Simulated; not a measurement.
# GaN (F-43m): a series of runs, part 2 of 2

Earlier steps stand in the parts before.

### Step 4. Single point, PBEsol+D3(BJ), 10.76 Å³/atom (volume scaled by 0.94)

Input file input.yaml:

```yaml
crystal:
  lattice:
    - [0.0, 2.2074978911, 2.2074978911]
    - [2.2074978911, 0.0, 2.2074978911]
    - [2.2074978911, 2.2074978911, 0.0]
  atoms:
    - { symbol: Ga, position: [0.0, 0.0, 0.0] }
    - { symbol: "N", position: [0.25, 0.25, 0.25] }
hamiltonian:
  xc: pbesol
  pseudopotentials: { kind: paw }
  dispersion: d3bj
kpoints:
  mp_grid: { grid: [10, 10, 10] }
scf:
  occupations: { method: fermi_dirac, width: 0.05 }
output:
  forces: true
  stress: true
  eigenvalues: true
  write_density: true
  write_potential: true
  elf: true
  volumetric_format: npy
```

Potentials or basis: built-in PAW.

Command:

```
dft run input.yaml --threads 2 --pin off --max-ram 5120MiB --backend cpu --events-out ev --progress --plain --runs-dir out
```

What it wrote:

```text
Warning: RAYON_NUM_THREADS=2 ignored (pool sized by the plan → 2); use --threads N
Engine: dft, x86_64-unknown-linux-gnu
Pseudopotentials: kind: paw
Pseudopotential: Ga, paw, valence charge 13, recommended cutoff 420 eV (normal), Ga.paw
Pseudopotential: N, paw, valence charge 5, recommended cutoff 420 eV (normal), N.paw
Functional definition: PBEsol
  exchange = pbesol_x
  correlation = pbesol_c
Crystal: 2 atoms, lattice volume = 21.514 Å³
Basis set: ecut = 420 eV, 411 PW (Γ), exchange–correlation on 48×48×48 points (8 copies of the dense FFT grid, shifted against one another)
Bands: 13, of which v1, the nominal top of the filled ones, is band 9 counted from 1 (8 counted from 0)
Symmetry: 24 space group operations
Space group: F-43m (ITA 216), of the structure as read, at distance tolerance 2.8e-5 Å
k-points: 47 of 1000 (time reversal used)
Non-local potential: Ga, projectors of the file, l = 0: 2, l = 1: 2, l = 2: 3, l = 3: 1
Non-local potential: N, projectors of the file, l = 0: 2, l = 1: 2, l = 2: 1
PAW form: soft (Blöchl's): semilocal exchange-correlation on the pseudo side does not see the compensation charge
[... 31 lines left out ...]
  E_paw        = -2075.690989  (= ΣΔE_a)
  E_vpaw       = -436.416499  (= ΣTr[D̂ρ^β])
  E_aug_tail   = 0.000013  (compensation charges beyond the density's cutoff)
  E_ewald      = -1620.515991
  E_disp       = -0.469435  (pairwise vdW)
  E_core_change = 0.891077  (= ΣΔE_core)
  E_smearing   = -0.000000  (= −TS)
  E_closure    = -0.000000  (closes the sum)
  Σ components = -4123.260672   (vs F -4123.260672, Δ=0.00e0)
--- Forces (eV/Å), atoms counted from 1 ---
  atom   1  Ga     0.00000000    -0.00000000    -0.00000000
  atom   2  N     -0.00000000     0.00000000    -0.00000000
  max |Σ_I F_I| component: 5.55e-17 eV/Å
--- Stress (GPa, compression-positive) ---
        8.356080      -0.000000      -0.000000
        0.000000       8.356080       0.000000
       -0.000000       0.000000       8.356080
  P = ⅓ Tr σ = 8.3561 GPa (83.561 kbar)
--- Band table (eV; the first three rows and the last of 47) ---
  k-point 0: bands = ["-5.9938", "-3.0780", "-3.0780", "-3.0780", "-2.6905", "-2.6905", "10.4846", "10.4846", "10.4846", "12.5407", "21.0709", "21.0709", "21.0709"]
  k-point 1: bands = ["-5.8686", "-3.0617", "-3.0617", "-3.0436", "-2.6922", "-2.6922", "9.3908", "10.3677", "10.3677", "13.3612", "20.5669", "21.2480", "21.2480"]
  k-point 2: bands = ["-5.5455", "-3.0239", "-3.0239", "-2.8915", "-2.6912", "-2.6912", "7.4899", "10.0807", "10.0807", "14.4475", "19.7717", "21.5209", "21.5209"]
  k-point 46: bands = ["-4.6631", "-2.9216", "-2.8532", "-2.6962", "-2.6604", "-0.6529", "4.4359", "6.5567", "6.5710", "16.3156", "19.2108", "21.5992", "21.8016"]
```

v_z.tsv:

```text
# z_ang	v_es[eV]	v_tot[eV]
# format = dft-planar-average/11
# xc	pbesol
# density_cutoff_ev	1680
# datasets	Ga=:simpson_from_first_knot:soft:shift=-1252651	N=:simpson_from_first_knot:soft:shift=-194789
# lattice	0.000000000	2.207497891	2.207497891
# lattice	2.207497891	0.000000000	2.207497891
# lattice	2.207497891	2.207497891	0.000000000
# sites	2
# site	31	0.000000000	0.000000000	0.000000000
# site	7	1.103748946	1.103748946	1.103748946
0.000000	2.942189e0	-1.031633e1
0.130078	1.853791e0	-1.181009e1
0.260156	6.480548e-1	-1.326767e1
0.390234	-4.123226e-1	-1.440636e1
0.520312	-1.050194e0	-1.494600e1
0.650390	-1.025376e0	-1.465681e1
[... 16 lines left out ...]
2.861717	4.294436e0	-7.843837e0
2.991795	3.734670e0	-9.006867e0
```

Run time: 0.75 s. Hardware: 2 threads of INTEL XEON PLATINUM 8581C at 2.30GHz (Emerald Rapids), shared host; peak memory 0.36 GiB.

Results:

```yaml
Free_energy: -4123.2607 eV
Pressure: 8.4 GPa
Band_gap_on_the_k_mesh: 2.06 eV, direct
```

Caveat: the pressure holds a Pulay correction of +0.6 GPa for the finite cutoff; the PAW data sets come from PBE, with cores solved anew for the run's functional, which leaves a small shift of forces and pressure.

### Step 5. Single point, PBEsol+D3(BJ), 10.99 Å³/atom (volume scaled by 0.96)

Input file input.yaml:

```yaml
crystal:
  lattice:
    - [0.0, 2.2230441631, 2.2230441631]
    - [2.2230441631, 0.0, 2.2230441631]
    - [2.2230441631, 2.2230441631, 0.0]
  atoms:
    - { symbol: Ga, position: [0.0, 0.0, 0.0] }
    - { symbol: "N", position: [0.25, 0.25, 0.25] }
hamiltonian:
  xc: pbesol
  pseudopotentials: { kind: paw }
  dispersion: d3bj
kpoints:
  mp_grid: { grid: [10, 10, 10] }
scf:
  occupations: { method: fermi_dirac, width: 0.05 }
output:
  forces: true
  stress: true
  eigenvalues: true
```

Command:

```
dft run input.yaml --threads 2 --pin off --max-ram 5120MiB --backend cpu --events-out ev --progress --plain --runs-dir out
```

Run time: 0.97 s. Hardware: 2 threads of INTEL XEON PLATINUM 8581C at 2.30GHz (Emerald Rapids), shared host; peak memory 0.35 GiB.

The run converged. Its results:

* Free energy: -4123.2779 eV
* Pressure: 3.7 GPa
* Band gap on the k mesh: 1.92 eV, direct

Caveat: the pressure holds a Pulay correction of +0.5 GPa for the finite cutoff; the PAW data sets come from PBE, with cores solved anew for the run's functional, which leaves a small shift of forces and pressure.

### Step 6. Single point, PBEsol+D3(BJ), 11.21 Å³/atom (volume scaled by 0.98)

input.yaml: that of step 5 with these lines changed.

```diff
@@ -2,5 +2,5 @@
   lattice:
-    - [0.0, 2.2230441631, 2.2230441631]
-    - [2.2230441631, 0.0, 2.2230441631]
-    - [2.2230441631, 2.2230441631, 0.0]
+    - [0.0, 2.2383759866, 2.2383759866]
+    - [2.2383759866, 0.0, 2.2383759866]
+    - [2.2383759866, 2.2383759866, 0.0]
   atoms:
```

Potentials or basis: built-in PAW.

Command:

```
dft run input.yaml --threads 2 --pin off --max-ram 5120MiB --backend cpu --events-out ev --progress --plain --runs-dir out
```

Wall time 0.76 s (2 threads of INTEL XEON PLATINUM 8581C at 2.30GHz (Emerald Rapids), shared host); peak memory 0.33 GiB.

It converged, with:

- Free energy: -4123.2823 eV
- Pressure: -0.5 GPa
- Band gap on the k mesh: 1.79 eV, direct

Caveat: the pressure holds a Pulay correction of +0.5 GPa for the finite cutoff; the PAW data sets come from PBE, with cores solved anew for the run's functional, which leaves a small shift of forces and pressure.

### Step 7. Single point, PBEsol+D3(BJ), 11.44 Å³/atom

input.yaml: that of step 6 with these lines changed.

```diff
@@ -2,5 +2,5 @@
   lattice:
-    - [0.0, 2.2383759866, 2.2383759866]
-    - [2.2383759866, 0.0, 2.2383759866]
-    - [2.2383759866, 2.2383759866, 0.0]
+    - [0.0, 2.2535006075, 2.2535006075]
+    - [2.2535006075, 0.0, 2.2535006075]
+    - [2.2535006075, 2.2535006075, 0.0]
   atoms:
```

Command:

```
dft run input.yaml --threads 2 --pin off --max-ram 5120MiB --backend cpu --events-out ev --progress --plain --runs-dir out
```

Run time: 0.65 s. Hardware: 2 threads of INTEL XEON PLATINUM 8581C at 2.30GHz (Emerald Rapids), shared host; peak memory 0.35 GiB.

It converged, with:

| Property | Result |
| --- | --- |
| Free energy | -4123.2754 eV |
| Pressure | -4.2 GPa |
| Band gap on the k mesh | 1.66 eV, direct |

Caveat: the pressure holds a Pulay correction of +0.5 GPa for the finite cutoff; the PAW data sets come from PBE, with cores solved anew for the run's functional, which leaves a small shift of forces and pressure.

### Step 8. Single point, PBEsol+D3(BJ), 11.67 Å³/atom (volume scaled by 1.02)

input.yaml: that of step 7 with these lines changed.

```diff
@@ -2,5 +2,5 @@
   lattice:
-    - [0.0, 2.2535006075, 2.2535006075]
-    - [2.2535006075, 0.0, 2.2535006075]
-    - [2.2535006075, 2.2535006075, 0.0]
+    - [0.0, 2.2684248875, 2.2684248875]
+    - [2.2684248875, 0.0, 2.2684248875]
+    - [2.2684248875, 2.2684248875, 0.0]
   atoms:
```

Command:

```
dft run input.yaml --threads 2 --pin off --max-ram 5120MiB --backend cpu --events-out ev --progress --plain --runs-dir out
```

Wall time 0.71 s (2 threads of INTEL XEON PLATINUM 8581C at 2.30GHz (Emerald Rapids), shared host); peak memory 0.35 GiB.

The run converged. Its results:

```yaml
Free_energy: -4123.2585 eV
Pressure: -7.6 GPa
Band_gap_on_the_k_mesh: 1.54 eV, direct
```

Caveat: the pressure holds a Pulay correction of +0.5 GPa for the finite cutoff; the PAW data sets come from PBE, with cores solved anew for the run's functional, which leaves a small shift of forces and pressure.

### Step 9. Single point, PBEsol+D3(BJ), 11.90 Å³/atom (volume scaled by 1.04)

input.yaml: that of step 8 with these lines changed.

```diff
@@ -2,5 +2,5 @@
   lattice:
-    - [0.0, 2.2684248875, 2.2684248875]
-    - [2.2684248875, 0.0, 2.2684248875]
-    - [2.2684248875, 2.2684248875, 0.0]
+    - [0.0, 2.283155332, 2.283155332]
+    - [2.283155332, 0.0, 2.283155332]
+    - [2.283155332, 2.283155332, 0.0]
   atoms:
```

Potentials or basis: built-in PAW.

Command:

```
dft run input.yaml --threads 2 --pin off --max-ram 5120MiB --backend cpu --events-out ev --progress --plain --runs-dir out
```

Wall time 0.71 s (2 threads of INTEL XEON PLATINUM 8581C at 2.30GHz (Emerald Rapids), shared host); peak memory 0.35 GiB.

It converged, with:

* Free energy: -4123.2324 eV
* Pressure: -10.6 GPa
* Band gap on the k mesh: 1.42 eV, direct

Caveat: the pressure holds a Pulay correction of +0.5 GPa for the finite cutoff; the PAW data sets come from PBE, with cores solved anew for the run's functional, which leaves a small shift of forces and pressure.

### Step 10. Single point, PBEsol+D3(BJ), 12.13 Å³/atom (volume scaled by 1.06)

input.yaml: that of step 9 with these lines changed.

```diff
@@ -2,5 +2,5 @@
   lattice:
-    - [0.0, 2.283155332, 2.283155332]
-    - [2.283155332, 0.0, 2.283155332]
-    - [2.283155332, 2.283155332, 0.0]
+    - [0.0, 2.2976981147, 2.2976981147]
+    - [2.2976981147, 0.0, 2.2976981147]
+    - [2.2976981147, 2.2976981147, 0.0]
   atoms:
```

Command:

```
dft run input.yaml --threads 2 --pin off --max-ram 5120MiB --backend cpu --events-out ev --progress --plain --runs-dir out
```

Wall time 0.64 s (2 threads of INTEL XEON PLATINUM 8581C at 2.30GHz (Emerald Rapids), shared host); peak memory 0.36 GiB.

It converged, with:

```yaml
Free_energy: -4123.1982 eV
Pressure: -13.3 GPa
Band_gap_on_the_k_mesh: 1.29 eV, direct
```

Caveat: the pressure holds a Pulay correction of +0.5 GPa for the finite cutoff; the PAW data sets come from PBE, with cores solved anew for the run's functional, which leaves a small shift of forces and pressure.

### Step 11. Equation of state, PBEsol+D3(BJ)

This step only gathers the single runs of the series.

Results:

```yaml
Equilibrium_volume: 11.19 Å³/atom
Bulk_modulus: 196 GPa
Pressure_derivative_of_the_bulk_modulus: 4.4
```

Energy against volume, from the lowest point:
```tsv
volume (Å³/atom)	energy (meV/atom)
10.757	10.83
10.986	2.23
11.215	0.00
11.444	3.46
11.673	11.92
11.902	24.96
12.131	42.07
```

### Step 12. The runs side by side

```csv
task,level,spin,k mesh,smearing,atoms under strain,points for each segment of the path,gap on the mesh (eV),pressure (GPa)
elastic constants,LDA,off,9 × 9 × 9,fixed,relaxed,-,1.73,-6.5
band structure,PBE,"SOC, no magnetisation",10 × 10 × 10,fermi-dirac 0.05 eV,-,14,1.71,5.0
equation of state,PBEsol+D3(BJ),off,10 × 10 × 10,fermi-dirac 0.05 eV,-,-,-,-
```

Alike in all rows: potentials or basis built-in PAW; cell as given; cutoff (eV) 420.

Caveats: the cell is more than 3 GPa from zero pressure, which shifts response properties (some runs); odd divisions of the mesh miss points on the zone boundary, where band edges often lie, so the gap on the mesh can be too wide (some runs); the PAW data sets come from PBE, with cores solved anew for the run's functional, which leaves a small shift of forces and pressure (some runs).

Absolute energies hang on the potentials; compare differences alone.

### Step 13. Against experiment

Step 2. Measured gap of GaN: 3.299 eV (direct; 0 K; a printed reference work, textbook). This calculation gives 1.73 eV (-1.57 eV). Spin-orbit coupling on Ga is left out. The value is that of LDA, without temperature or zero-point motion. Semilocal functionals fall short of measured gaps as a rule. The cell is a database's relaxed one, not the measured one, which moves gaps too.

Step 3. A measured gap of GaN is 3.299 eV (direct; 0 K; a printed reference work, textbook); the calculated 1.71 eV misses it by -1.59 eV. The value is that of PBE, without temperature or zero-point motion. Semilocal functionals fall short of measured gaps as a rule. The cell is a database's relaxed one, not the measured one, which moves gaps too.
